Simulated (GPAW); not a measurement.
# CdH2O2 (P3m1) in GPAW: reference runs

Reference runs on CdH2O2: the cell as given.

Program: GPAW 26.7.0. These are calculated values, not measurements. Logs are shortened: lines on timing, memory, paths and dates and some standing lists are left out, and cuts for length are marked. The log counts tension as positive stress, the text compression.

**1. Starting point**

Symmetry: P3m1, No. 156, trigonal system. The conventional cell has a = 3.840 Å, b = 3.840 Å, c = 4.441 Å, α = 90.00°, β = 90.00°, γ = 120.00°. Around Cd (site symmetry 3m) lie 3 H at 2.22 Å and 6 O at 2.39 to 2.43 Å. O (site symmetry 3m) has 1 H at 0.98 Å as nearest neighbours. O (site symmetry 3m) has 1 H at 0.99 Å as nearest neighbours. Around H (site symmetry 3m) lie 1 O at 0.98 Å. H (site symmetry 3m) has 1 O at 0.99 Å as nearest neighbours.

The cell comes from a database or a generator and needn't be the stable form of this composition.

**2. Single point, PBE**

Contents of run.py:

```python
from ase import Atoms
from ase.dft.bandgap import bandgap
from ase.io import write
from ase.units import GPa
from gpaw import GPAW, PW

atoms = Atoms(['Cd', 'O', 'O', 'H', 'H'],
              cell=[[3.8398216553, 0.0, 0.0],
                    [-1.9199108277, 3.3253830995, 0.0],
                    [0.0, 0.0, 4.441393]],
              scaled_positions=[[0.3333333333, 0.6666666667, 0.9873],
                                [0.6666666667, 0.3333333333, 0.211894],
                                [0.0, 0.0, 0.786194],
                                [0.6666666667, 0.3333333333, 0.431885],
                                [0.0, 0.0, 0.008077]],
              pbc=True)

calc = GPAW(mode=PW(800),
            xc='PBE',
            kpts={'size': (8, 8, 6), 'gamma': True},
            occupations={'name': 'fermi-dirac', 'width': 0.05},
            nbands=26,
            convergence={'density': 1e-05, 'energy': 1e-05},
            maxiter=150,
            txt='gpaw.txt')
atoms.calc = calc
energy = atoms.get_potential_energy()
forces = atoms.get_forces()
stress = atoms.get_stress()
calc.write('gs.gpw')
write('result.traj', atoms)
print(f'Energy: {energy:.6f} eV')
print('Forces (eV/A):')
print(forces.round(4))
print('Stress (GPa):', (stress / GPa).round(3))
print('Fermi level:', round(calc.get_fermi_level(), 4), 'eV')
print(f'Gap: {bandgap(calc)[0]:.4f} eV, direct: {bandgap(calc, direct=True)[0]:.4f} eV')
```

Potentials or basis: GPAW PAW data sets (gpaw-data 1.2.1), pw.

The run is started by

```sh
$ OMP_NUM_THREADS=1 python run.py
```

gpaw.txt:

```text
__  _  _
 | _ |_)|_||  |
 |__||  | ||/\| - 26.7.0

Input parameters:
  mode=PW(ecut=800.0),
  convergence={'density': 1e-05, 'energy': 1e-05},
  kpts=MonkhorstPack(size=(8, 8, 6), gamma=True),
  maxiter=150,
  nbands=26,
  occupations=Occupations(name='fermi-dirac', width=0.05),
  xc=XC(name='PBE')

Diagonalizing LCAO Hamiltonian
Converting LCAO to pw mode

         Cd

       O
             H

             O
       H

Atoms  # Å, Bohr magnetons
|   | symbol |         x |        y |        z |    initial magnetic moments |
|---|--------|-----------|----------|----------|-----------------------------|
| 0 |     Cd | -0.000000 | 2.216922 | 4.384987 | ( 0.0000,  0.0000,  0.0000) |
| 1 |      O |  1.919911 | 1.108461 | 0.941105 | ( 0.0000,  0.0000,  0.0000) |
| 2 |      O |  0.000000 | 0.000000 | 3.491797 | ( 0.0000,  0.0000,  0.0000) |
| 3 |      H |  1.919911 | 1.108461 | 1.918171 | ( 0.0000,  0.0000,  0.0000) |
| 4 |      H |  0.000000 | 0.000000 | 0.035873 | ( 0.0000,  0.0000,  0.0000) |

Unit cell  # Å
| periodic |         x |        y |        z |  lengths |     angles |
|----------|-----------|----------|----------|----------|------------|
|      yes |  3.839822 | 0.000000 | 0.000000 | 3.839822 |  90.000000 |
|      yes | -1.919911 | 3.325383 | 0.000000 | 3.839822 |  90.000000 |
|      yes |  0.000000 | 0.000000 | 4.441393 | 4.441393 | 120.000000 |

Number of symmetries: 6
Symmetry operations  # r_c * U_cc + t_c -> r_c
|   | kind |            matrix            |
|---|------|------------------------------|
| 0 |  σ   |  1, 1, 0,  0,-1, 0,  0, 0, 1 |
| 1 |  E   |  1, 0, 0,  0, 1, 0,  0, 0, 1 |
| 2 |  C3  |  0, 1, 0, -1,-1, 0,  0, 0, 1 |
| 3 |  σ   |  0,-1, 0, -1, 0, 0,  0, 0, 1 |
| 4 |  σ   | -1, 0, 0,  1, 1, 0,  0, 0, 1 |
| 5 |  C3  | -1,-1, 0,  1, 0, 0,  0, 0, 1 |

BZ-sampling:
  Number of BZ points: 384
  Number of IBZ points: 50

  Monkhorst-Pack size: [8, 8, 6]
  Monkhorst-Pack shift: [0.0625, 0.0625, 0.08333333333333333]

K-points  # in reciprocal-cell coordinates
|     |                                coordinates |     weight |
|-----|--------------------------------------------|------------|
|   0 | (  0.00000000,   0.00000000,   0.00000000) | 0.00260417 |
|   1 | (  0.00000000,   0.00000000,   0.16666667) | 0.00520833 |
|   2 | (  0.00000000,   0.00000000,   0.33333333) | 0.00520833 |
|   3 | (  0.00000000,   0.00000000,   0.50000000) | 0.00260417 |
|   4 | (  0.12500000,   0.00000000,  -0.33333333) | 0.01562500 |
|   5 | (  0.12500000,   0.00000000,  -0.16666667) | 0.01562500 |
|   6 | (  0.12500000,   0.00000000,   0.00000000) | 0.01562500 |
|   7 | (  0.12500000,   0.00000000,   0.16666667) | 0.01562500 |
|   8 | (  0.12500000,   0.00000000,   0.33333333) | 0.01562500 |
|   9 | (  0.12500000,   0.00000000,   0.50000000) | 0.01562500 |
| ... |                                            |            |
|  49 | (  0.50000000,   0.50000000,   0.50000000) | 0.00781250 |

Plane wave coefficients: 2943
Cutoff: 800.0 eV

Spin-components: 1 (collinear spins)
Bands:           26
Projectors:      22
Spin-degeneracy: 2
Datatype:        complex128

Parallelization:
  kpt:    1
  domain: 1
  band:   1

Density:
  Valence electrons: 26.0
  Components: 1
  Grid points: [27 27 30]
  Charge: 0.0  # |e|

Potential:
  Grid points: [27 27 30]

species:
  Cd:
    name:    Cadmium
    Z:       48.0
    valence: 12
    core:    36
    charge:  0.0  # [|e|]
    compensation charges:
      type: gauss
      rc: 0.38  # [Å]
      lmax: 2
    cutoffs:
      filter: 2.12  # [Å]
      core: 2.62  # [Å]
    projectors
    | kind |    occ | energy [eV] | rcut [Å] |
    |------|--------|-------------|----------|
    |   5s |  2.000 |      -5.655 |    1.191 |
    |   5p |  0.000 |      -1.186 |    1.228 |
    |   4d | 10.000 |     -11.739 |    1.164 |
    |    s |        |      21.556 |    1.191 |
    |    p |        |      26.026 |    1.228 |
    |    d |        |      15.473 |    1.164 |

    Using partial waves for Cd as LCAO basis

  O:
    name:    Oxygen
    Z:       8.0
    valence: 6
    core:    2
    charge:  0.0  # [|e|]
    compensation charges:
      type: gauss
      rc: 0.21  # [Å]
      lmax: 2
    cutoffs:
      filter: 1.17  # [Å]
      core: 0.83  # [Å]
    projectors
    | kind |    occ | energy [eV] | rcut [Å] |
    |------|--------|-------------|----------|
    |   2s |  2.000 |     -23.961 |    0.688 |
    |   2p |  4.000 |      -9.029 |    0.598 |
    |    s |        |       3.251 |    0.688 |
    |    p |        |      18.182 |    0.598 |
    |    d |        |       0.000 |    0.619 |

    Using partial waves for O as LCAO basis

  H:
    name:    Hydrogen
    Z:       1.0
    valence: 1
    core:    0
    charge:  0.0  # [|e|]
    compensation charges:
      type: gauss
      rc: 0.15  # [Å]
      lmax: 2
    cutoffs:
      filter: 0.85  # [Å]
      core: 0.53  # [Å]
    projectors
    | kind |    occ | energy [eV] | rcut [Å] |
    |------|--------|-------------|----------|
    |   1s |  1.000 |      -6.494 |    0.476 |
    |    s |        |      20.717 |    0.476 |
    |    p |        |       0.000 |    0.476 |

    Using partial waves for H as LCAO basis

Reference energy: -156279.803263  # eV

eigensolver:
  PPCG
  Converge bands: occupied
  niter=2

density mixing:
  MSR1-Mixer
  Pratt-step length: 0.05
  Maximum mixing coefficient: 0.75
  Old densities: 10
  SVD Regularization: 0.005
  Good broyden scale: 1.0
  Trust region scale: 1.0
  Backstep threshold: 4.0
  History deletion threshold: 6.0
  Fourier metric: weight=20.0, sigma=0.015

occupation numbers:
  Fermi-Dirac:
    width: 0.0500  # eV

poisson solver:
  ecut: 6400.0  # eV

xc functional:
  name: PBE with 2 nearest neighbor stencil

convergence criteria:
[... 6 lines left out ...]
|iter     | |      energy | eigst |  dens |
|---------|-|-------------|-------|-------|
|iter:   1| |  -26.004734 | +0.06 |       |
|iter:   2| |  -24.995886 | -1.83 | -0.84 |
|iter:   3| |  -22.420032 | -0.80 | -0.89 |
|iter:   4| |  -22.392258 | -2.96 | -1.43 |
|iter:   5| |  -22.388988 | -3.31 | -1.71 |
|iter:   6| |  -22.388081 | -4.10 | -2.53 |
|iter:   7| |  -22.388074 | -5.35 | -2.79 |
|iter:   8| |  -22.388097c| -6.06 | -3.24 |
|iter:   9| |  -22.388097c| -7.48c| -4.05 |
|iter:  10| |  -22.388097c| -7.60c| -4.67 |
|iter:  11| |  -22.388097c| -8.18c| -5.13c|

Converged in 11 steps
Energy contributions relative to reference atoms: (reference = -156279.803263)

Energy contributions:
  Kinetic:          38.908437
  Coulomb:         -38.366512
  Zero:              0.459926
  External:          0.000000
  Xc:              -23.389948
  Entropy:          -0.000000
  Spinorbit:         0.000000
  ----------------------------
  Free energy:     -22.388097
  Extrapolated:    -22.388097

dipole moment: (-8.239561, -9.877533, 11.352435)  # |e|*Ang

Fermi level: 2.055
Eigenvalues  # (at kpt = [0.000, 0.000, 0.000])
| band index |      eig [eV] | occ [0-2] |
|------------|---------------|-----------|
|          0 |       -16.893 |     2.000 |
|        ... |               |           |
|          5 |        -4.761 |     2.000 |
|          6 |        -4.761 |     2.000 |
|          7 |        -3.444 |     2.000 |
|          8 |        -2.480 |     2.000 |
|          9 |         0.423 |     2.000 |
|         10 |         0.423 |     2.000 |
[... 8 lines left out ...]
|         19 |        15.453 |     0.000 |
|         20 |        17.557 |     0.000 |
|        ... |               |           |
|         25 |        19.930 |     0.000 |

Gap: 1.246 eV
Transition (v -> c):
  (s=0, k=46, n=12, [0.50, 0.50, 0.00]) -> (s=0, k=0, n=13, [0.00, 0.00, 0.00])
Direct/indirect transitions are different
Direct gap: 1.765 eV
Transition at: (s=0, k=0, n=12, [0.00, 0.00, 0.00])

Forces  # eV/Ang
|        x |        y |        z |
|----------|----------|----------|
|  0.00000 |  0.00000 | -0.05249 |  # Cd   0
|  0.00000 | -0.00000 | -0.16175 |  # O    1
|  0.00000 |  0.00000 |  0.30216 |  # O    2
| -0.00000 | -0.00000 | -0.06104 |  # H    3
|  0.00000 |  0.00000 | -0.02691 |  # H    4

Stress tensor  # eV/Ang^3
|         x |        y |         z |
|-----------|----------|-----------|
|  0.010713 | 0.000000 | -0.000000 |
|  0.000000 | 0.010713 |  0.000000 |
| -0.000000 | 0.000000 |  0.003774 |

# Writing to gs.gpw (mode='')
```

Run time: 54 s. Hardware: 1 thread of AMD EPYC 7B13 (Zen 3), shared host; peak memory 0.26 GiB.

Results:

| Property | Result |
| --- | --- |
| Free energy | -22.3881 eV |
| Pressure | -1.3 GPa |
| Largest force | 0.302 eV/Å |
| Band gap on the k mesh | 1.25 eV, indirect (least direct gap 1.77 eV) |

Forces in eV/Å, atoms in the order of the input:
```
Cd   0.000  0.000 -0.052
O    0.000  0.000 -0.162
O    0.000  0.000  0.302
H    0.000  0.000 -0.061
H    0.000  0.000 -0.027
```

A k mesh can miss the band edges. A hybrid or GW would open this gap; PBE tends to underestimate it.
